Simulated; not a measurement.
Zone-centre phonons of ZrOs at 2 GPa: input and output

Theory: DFT PBEsol, scalar-relativistic, plane waves, PAW.

Launched with:
```bash
dft run input.yaml --threads 1 --pin off --max-ram 3072MiB --backend cpu --events-out ev --progress --plain --runs-dir out
```

Input (bare energies are in eV):
```yaml
crystal:
  lattice:
    - [3.2374327569, 0.0, 0.0]
    - [0.0, 3.2374327569, 0.0]
    - [0.0, 0.0, 3.2374327569]
  atoms:
    - { symbol: Zr, position: [0.5, 0.5, 0.5] }
    - { symbol: Os, position: [0.0, 0.0, 0.0] }
basis:
  ecutwfc: 420
kpoints:
  mp_grid: { grid: [14, 14, 14] }
hamiltonian:
  xc: pbesol
scf:
  occupations: { method: fermi_dirac, width: 0.15 }
output:
  eigenvalues: true
phonons:
  method: dfpt
  eigenvectors: true
```

The end of the output:
```
--- Phonons (Γ-DFPT): 2 representative perturbations + reference, on 288 of 2744 k-points (Σ response iterations 6) ---
  k mesh reduced under 8 symmetry operations, with k and −k counted as one. Each operation leaves every solved perturbation unchanged. A smaller set is not used because it would not reduce the number of displacements ...
  ASR residual: 1.425e-4 → 0.000e0 eV/Å²; symmetrization residual: 2.626e-5 eV/Å²
  ASR residual per site (eV/Å²): 1.43e-4 9.95e-5
  Γ frequencies (cm⁻¹): 0.00 0.00 0.00 189.12 189.12 189.12
  non-analytic LO–TO correction: not included (Born effective charges unavailable; polar crystals: no LO–TO splitting at Γ)
```

Time: 59 s on 1 thread of Arm Neoverse V1, with other jobs on the host, peak memory 0.83 GiB.

In a metal, frequencies and elastic constants depend on the k mesh and the smearing, soft modes and shear constants most. Spin–orbit coupling is left out, which can shift energies with elements as heavy as these.